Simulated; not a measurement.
Input, command and steps of a relaxation.

```yaml
crystal:
  lattice:
    - [0.0, 2.8, 2.8]
    - [2.8, 0.0, 2.8]
    - [2.8, 2.8, 0.0]
  atoms:
    - { symbol: Mn, position: [0.0, 0.0, 0.0], spin: 4.57 }
    - { symbol: S, position: [0.75, 0.75, 0.75], spin: 0.13 }
basis:
  ecutwfc: 420
kpoints:
  mp_grid: { grid: [14, 14, 14] }
hamiltonian:
  xc: pbe
scf:
  occupations: { method: gaussian, width: 0.1 }
output:
  forces: true
  stress: true
  eigenvalues: true
  populations: true
  write_density: true
  write_potential: true
  elf: true
  volumetric_format: npy
magnetization:
  spin_polarized: true
relax:
  adjacent_minimum: "off"
  f_tol: 0.005
  max_steps: 80
  cell: { stress_tol: 0.05 }
```

```bash
dft run input.yaml --threads 1 --pin off --max-ram 2560MiB --backend cpu --events-out ev --progress --plain --runs-dir out
```

Level of theory: DFT PBE, scalar-relativistic, plane waves, PAW.

Of 4 frames 4 are shown, positions in Å and forces in eV/Å; the SCF threshold varies from step to step. Steps run on the plane waves of an earlier cell, with a Pulay correction in the pressure. The basis is chosen afresh for the last frame, the zero of the energies, and at times for earlier ones too; energy and pressure step there, also at an unchanged geometry.

```xyz
2
Lattice="0.0000 2.8000 2.8000 2.8000 0.0000 2.8000 2.8000 2.8000 0.0000" Properties=species:S:1:pos:R:3:forces:R:3 pbc="T T T" step=1 free_energy_over_end_meV_per_atom=1.72 pressure_GPa=1.07
Mn    0.0000    0.0000    0.0000    0.0000    0.0000    0.0000
S     4.2000    4.2000    4.2000    0.0000    0.0000    0.0000
2
Lattice="0.0000 2.8107 2.8107 2.8107 0.0000 2.8107 2.8107 2.8107 0.0000" Properties=species:S:1:pos:R:3:forces:R:3 pbc="T T T" step=2 free_energy_over_end_meV_per_atom=0.49 pressure_GPa=0.55
Mn    0.0000    0.0000    0.0000    0.0000    0.0000    0.0000
S     4.2161    4.2161    4.2161    0.0000    0.0000    0.0000
2
Lattice="0.0000 2.8222 2.8222 2.8222 0.0000 2.8222 2.8222 2.8222 0.0000" Properties=species:S:1:pos:R:3:forces:R:3 pbc="T T T" step=3 free_energy_over_end_meV_per_atom=0.11 pressure_GPa=-0.04
Mn    0.0000    0.0000    0.0000    0.0000    0.0000    0.0000
S     4.2334    4.2334    4.2334    0.0000    0.0000    0.0000
2
Lattice="0.0000 2.8222 2.8222 2.8222 0.0000 2.8222 2.8222 2.8222 0.0000" Properties=species:S:1:pos:R:3:forces:R:3 pbc="T T T" step=4 free_energy_over_end_meV_per_atom=0.00 pressure_GPa=-0.04
Mn    0.0000    0.0000    0.0000    0.0000    0.0000    0.0000
S     4.2334    4.2334    4.2334    0.0000    0.0000    0.0000
```

The run took 110 s on 1 thread of Intel(R) Xeon(R) Platinum 8259CL CPU @ 2.50GHz (Skylake/Cascade Lake), on a shared host, peak memory 0.53 GiB.

The cell holds one magnetic atom, so it can only be ferromagnetic; an antiferromagnetic order may lie lower.